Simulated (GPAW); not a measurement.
# HfO2 (Fm-3m) in GPAW: further runs, part 2 of 2

GPAW 26.7.0.

## Step 3: Equation of state, PBE

run.py reads:

```python
from ase import Atoms
from ase.eos import EquationOfState
from ase.io import Trajectory
from ase.units import GPa
from gpaw import GPAW, PW, setup_paths

setup_paths.insert(0, '.')

atoms = Atoms(['Hf', 'O', 'O'],
              cell=[[0.0, 2.5575, 2.5575],
                    [2.5575, 0.0, 2.5575],
                    [2.5575, 2.5575, 0.0]],
              scaled_positions=[[0.0, 0.0, 0.0],
                                [0.75, 0.75, 0.75],
                                [0.25, 0.25, 0.25]],
              pbc=True)

traj = Trajectory('eos.traj', 'w')
volumes, energies = [], []
for x in [0.94, 0.96, 0.98, 1.0, 1.02, 1.04, 1.06]:
    a = atoms.copy()
    a.set_cell(atoms.cell * x**(1 / 3), scale_atoms=True)
    calc = GPAW(mode=PW(800),
                xc='PBE',
                kpts={'size': (7, 7, 7), 'gamma': True},
                occupations={'name': 'fermi-dirac', 'width': 0.05},
                nbands=24,
                convergence={'density': 1e-05, 'energy': 1e-05},
                maxiter=150,
                txt=f'eos-{x:.2f}.txt')
    a.calc = calc
    energies.append(a.get_potential_energy(force_consistent=True))
    volumes.append(a.get_volume())
    p = -a.get_stress()[:3].mean() / GPa
    calc.write(f'eos-{x:.2f}.gpw')
    traj.write(a)
    print(f'{x:.2f} {volumes[-1]:10.4f} A^3 {energies[-1]:14.6f} eV {p:9.3f} GPa', flush=True)

v0, e0, B = EquationOfState(volumes, energies, eos='birchmurnaghan').fit()
print(f'V0 = {v0:.4f} A^3, E0 = {e0:.6f} eV, B0 = {B / GPa:.2f} GPa')
```

Potentials or basis: PAW data sets generated in the run's folder for this functional, pw.

Started as:

```sh
$ gpaw-setup -f PBE Hf O
$ OMP_NUM_THREADS=1 python run.py
```

What it wrote:

```text
__  _  _
 | _ |_)|_||  |
 |__||  | ||/\| - 26.7.0

Input parameters:
  mode=PW(ecut=800.0),
  convergence={'density': 1e-05, 'energy': 1e-05},
  kpts=MonkhorstPack(size=(7, 7, 7), gamma=True),
  maxiter=150,
  nbands=24,
  occupations=Occupations(name='fermi-dirac', width=0.05),
  xc=XC(name='PBE')

Diagonalizing LCAO Hamiltonian
Converting LCAO to pw mode

                   O

           O

       Hf

Atoms  # Å, Bohr magnetons
|   | symbol |        x |        y |        z |    initial magnetic moments |
|---|--------|----------|----------|----------|-----------------------------|
| 0 |     Hf | 0.000000 | 0.000000 | 0.000000 | ( 0.0000,  0.0000,  0.0000) |
| 1 |      O | 3.757937 | 3.757937 | 3.757937 | ( 0.0000,  0.0000,  0.0000) |
| 2 |      O | 1.252646 | 1.252646 | 1.252646 | ( 0.0000,  0.0000,  0.0000) |

Unit cell  # Å
| periodic |        x |        y |        z |  lengths |    angles |
|----------|----------|----------|----------|----------|-----------|
|      yes | 0.000000 | 2.505291 | 2.505291 | 3.543017 | 60.000000 |
|      yes | 2.505291 | 0.000000 | 2.505291 | 3.543017 | 60.000000 |
|      yes | 2.505291 | 2.505291 | 0.000000 | 3.543017 | 60.000000 |

Number of symmetries: 48
Symmetry operations  # r_c * U_cc + t_c -> r_c
|    | kind |            matrix            |
|----|------|------------------------------|
|  0 |  σ   |  1, 0, 0,  1, 0,-1,  1,-1, 0 |
|  1 |  C2  |  1, 0, 0,  1,-1, 0,  1, 0,-1 |
|  2 |  E   |  1, 0, 0,  0, 1, 0,  0, 0, 1 |
|  3 |  σ   |  1, 0, 0,  0, 0, 1,  0, 1, 0 |
|  4 |  C4  |  1, 0,-1,  1, 0, 0,  1,-1, 0 |
|  5 |  S6  |  1, 0,-1,  1,-1, 0,  1, 0, 0 |
|  6 |  σ   |  1, 0,-1,  0, 1,-1,  0, 0,-1 |
|  7 |  C3  |  1, 0,-1,  0, 0,-1,  0, 1,-1 |
|  8 |  S6  |  1,-1, 0,  1, 0, 0,  1, 0,-1 |
|  9 |  C4  |  1,-1, 0,  1, 0,-1,  1, 0, 0 |
| 10 |  C3  |  1,-1, 0,  0,-1, 1,  0,-1, 0 |
| 11 |  σ   |  1,-1, 0,  0,-1, 0,  0,-1, 1 |
| 12 |  σ   |  0, 1, 0,  1, 0, 0,  0, 0, 1 |
| 13 |  C4  |  0, 1, 0,  0, 1,-1, -1, 1, 0 |
| 14 |  C3  |  0, 1, 0,  0, 0, 1,  1, 0, 0 |
| 15 |  S6  |  0, 1, 0, -1, 1, 0,  0, 1,-1 |
| 16 |  C2  |  0, 1,-1,  1, 0,-1,  0, 0,-1 |
| 17 |  σ   |  0, 1,-1,  0, 1, 0, -1, 1, 0 |
| 18 |  S4  |  0, 1,-1,  0, 0,-1,  1, 0,-1 |
| 19 |  C4  |  0, 1,-1, -1, 1, 0,  0, 1, 0 |
| 20 |  C3  |  0, 0, 1,  1, 0, 0,  0, 1, 0 |
| 21 |  σ   |  0, 0, 1,  0, 1, 0,  1, 0, 0 |
| 22 |  S6  |  0, 0, 1,  0,-1, 1, -1, 0, 1 |
| 23 |  C4  |  0, 0, 1, -1, 0, 1,  0,-1, 1 |
| 24 |  S4  |  0, 0,-1,  1, 0,-1,  0, 1,-1 |
| 25 |  C3  |  0, 0,-1,  0, 1,-1,  1, 0,-1 |
| 26 |  C2  |  0, 0,-1,  0,-1, 0, -1, 0, 0 |
| 27 |  S6  |  0, 0,-1, -1, 0, 0,  0,-1, 0 |
[... 109 lines left out ...]
    |   2s |  2.000 |     -23.961 |    0.688 |
    |   2p |  4.000 |      -9.029 |    0.598 |
    |    s |        |       3.251 |    0.688 |
    |    p |        |      18.182 |    0.598 |
    |    d |        |       0.000 |    0.619 |

    Using partial waves for O as LCAO basis

Reference energy: -413967.822471  # eV

eigensolver:
  PPCG
  Converge bands: occupied
  niter=2

density mixing:
  MSR1-Mixer
  Pratt-step length: 0.05
  Maximum mixing coefficient: 0.75
  Old densities: 10
  SVD Regularization: 0.005
  Good broyden scale: 1.0
  Trust region scale: 1.0
  Backstep threshold: 4.0
  History deletion threshold: 6.0
  Fourier metric: weight=20.0, sigma=0.015

occupation numbers:
  Fermi-Dirac:
    width: 0.0500  # eV

poisson solver:
  ecut: 6400.0  # eV

xc functional:
  name: PBE with 2 nearest neighbor stencil

convergence criteria:
- Maximum integral of absolute [dens]ity change: 1e-05 electrons / valence electron
- Maximum [total energy] change in last 3 cyles: 1e-05 eV / valence electron
- Maximum integral of absolute [eigenst]ate change: 4e-08 eV^2 / valence electron
maximum number of iterations: 150

SCF iterations
|iter     | |      energy | eigst |  dens |
|---------|-|-------------|-------|-------|
|iter:   1| |  -32.129181 | +0.07 |       |
|iter:   2| |  -31.014501 | -2.16 | -0.81 |
|iter:   3| |  -28.041140 | -1.08 | -0.86 |
|iter:   4| |  -28.040290 | -2.71 | -1.47 |
|iter:   5| |  -28.050497 | -3.22 | -1.73 |
|iter:   6| |  -28.050310 | -5.20 | -2.87 |
|iter:   7| |  -28.050334c| -6.01 | -3.35 |
|iter:   8| |  -28.050337c| -7.07 | -3.84 |
|iter:   9| |  -28.050337c| -7.70c| -4.78 |
|iter:  10| |  -28.050337c| -8.52c| -5.47c|

Converged in 10 steps
Energy contributions relative to reference atoms: (reference = -413967.822471)

Energy contributions:
  Kinetic:          33.600717
  Coulomb:         -35.601166
  Zero:              0.332655
  External:          0.000000
  Xc:              -26.382543
  Entropy:          -0.000000
  Spinorbit:         0.000000
  ----------------------------
  Free energy:     -28.050337
  Extrapolated:    -28.050337

dipole moment: (-18.241494, -18.241494, -18.241494)  # |e|*Ang

Fermi level: 9.826
Eigenvalues  # (at kpt = [0.000, 0.000, 0.000])
| band index |      eig [eV] | occ [0-2] |
|------------|---------------|-----------|
|          0 |       -51.950 |     2.000 |
|        ... |               |           |
|          4 |       -10.020 |     2.000 |
|          5 |        -6.808 |     2.000 |
|          6 |         3.331 |     2.000 |
|          7 |         3.331 |     2.000 |
|          8 |         3.331 |     2.000 |
|          9 |         8.282 |     2.000 |
[... 8 lines left out ...]
|         18 |        23.399 |     0.000 |
|         19 |        23.399 |     0.000 |
|        ... |               |           |
|         23 |        34.355 |     0.000 |

Gap: 4.041 eV
Transition (v -> c):
  (s=0, k=15, n=11, [0.43, 0.43, -0.14]) -> (s=0, k=0, n=12, [0.00, 0.00, 0.00])
Direct/indirect transitions are different
Direct gap: 4.261 eV
Transition at: (s=0, k=15, n=11, [0.43, 0.43, -0.14])

Stress tensor  # eV/Ang^3
|         x |         y |         z |
|-----------|-----------|-----------|
| -0.088709 | -0.000000 | -0.000000 |
| -0.000000 | -0.088709 |  0.000000 |
| -0.000000 |  0.000000 | -0.088709 |

# Writing to eos-0.94.gpw (mode='')
```

eos-0.98.txt:

```text
SCF iterations
|iter     | |      energy | eigst |  dens |
|---------|-|-------------|-------|-------|
|iter:   1| |  -32.211110 | +0.05 |       |
|iter:   2| |  -31.078130 | -2.16 | -0.81 |
|iter:   3| |  -28.112104 | -1.10 | -0.86 |
|iter:   4| |  -28.108541 | -2.64 | -1.46 |
|iter:   5| |  -28.118976 | -3.15 | -1.71 |
[... 51 lines left out ...]
Direct/indirect transitions are different
Direct gap: 4.134 eV
Transition at: (s=0, k=15, n=11, [0.43, 0.43, -0.14])

Stress tensor  # eV/Ang^3
|         x |         y |         z |
|-----------|-----------|-----------|
| -0.014078 |  0.000000 | -0.000000 |
|  0.000000 | -0.014078 | -0.000000 |
| -0.000000 | -0.000000 | -0.014078 |

# Writing to eos-0.98.gpw (mode='')
```

What came out:

```
Equilibrium volume                      : 11.03 Å³/atom
Bulk modulus                            : 252 GPa
Pressure derivative of the bulk modulus : 4.4
```

Energy against volume, from the lowest point:
| volume (Å³/atom) | energy (meV/atom) |
| --- | --- |
| 10.483 | 22.78 |
| 10.706 | 7.21 |
| 10.929 | 0.00 |
| 11.152 | 0.26 |
| 11.375 | 7.20 |
| 11.598 | 20.16 |
| 11.821 | 38.55 |

## Step 4: Equation of state, M06-L+D4

run.py, as its differences from that of step 3:

```diff
@@ -1,2 +1,3 @@
 from ase import Atoms
+from ase.calculators.mixing import SumCalculator
 from ase.eos import EquationOfState
@@ -4,5 +5,4 @@
 from ase.units import GPa
-from gpaw import GPAW, PW, setup_paths
-
-setup_paths.insert(0, '.')
+from dftd4.ase import DFTD4
+from gpaw import GPAW, PW
 
@@ -23,3 +23,3 @@
     calc = GPAW(mode=PW(800),
-                xc='PBE',
+                xc='M06-L',
                 kpts={'size': (7, 7, 7), 'gamma': True},
@@ -30,4 +30,4 @@
                 txt=f'eos-{x:.2f}.txt')
-    a.calc = calc
-    energies.append(a.get_potential_energy(force_consistent=True))
+    a.calc = SumCalculator([calc, DFTD4(method='m06l')])
+    energies.append(a.get_potential_energy())
     volumes.append(a.get_volume())
```

Potentials or basis: GPAW PAW data sets (gpaw-data 1.2.1), pw.

Started as:

```sh
$ OMP_NUM_THREADS=1 python run.py
```

It converged, with:

| Quantity | Value |
| --- | --- |
| Equilibrium volume | 10.90 Å³/atom (rough: see the caveat) |
| Bulk modulus | 273 GPa (rough) |

Energy against volume, from the lowest point:
```csv
volume (Å³/atom),energy (meV/atom)
10.483,14.67
10.706,3.00
10.929,0.00
11.152,4.64
11.375,16.13
11.598,33.75
11.821,57.05
```

Caveat: the PAW data sets were made with another functional, which shifts forces and pressure a little. The run has no spin-orbit coupling, so splittings on Hf are missing.
